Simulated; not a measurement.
## Ni3Sb: equation of state with PBE

Crystal: Ni3Sb.

```
Sb Ni
1.0
     0.00000    2.93205    2.93205
     2.93205    0.00000    2.93205
     2.93205    2.93205    0.00000
Sb Ni
1 3
Cartesian
  0.0000 0.0000 0.0000
  4.3981 4.3981 4.3981
  1.4660 1.4660 1.4660
  2.9321 2.9321 2.9321
```

The cell comes from a database or a generator and needn't be the stable form of this composition.

```yaml
Program: an electronic-structure code
Task: equation of state
Functional: PBE
Potentials_or_basis: built-in PAW
Cutoff: 420 eV
Density_cutoff: 1680 eV
k_mesh: 8 × 8 × 8
Occupations: fermi-dirac, width 0.05 eV
Spin: collinear spin, ferromagnetic start
Starting_moments: "[0.0, 1.0, 1.0, 1.0] μB"
```

```json
{
 "Equilibrium volume": "13.07 Å³/atom",
 "Bulk modulus": "166 GPa",
 "Pressure derivative of the bulk modulus": "4.9"
}
```

Energy against volume, from the lowest point:
```tsv
volume (Å³/atom)	energy (meV/atom)
11.847	71.97
12.099	43.52
12.351	22.91
12.603	9.28
12.855	1.87
13.107	0.00
13.360	3.08
```

All runs of the series together: 53 s on 2 threads of Arm Neoverse V1, on a shared host.

Spin-orbit coupling is left out, which matters for the levels of Sb.
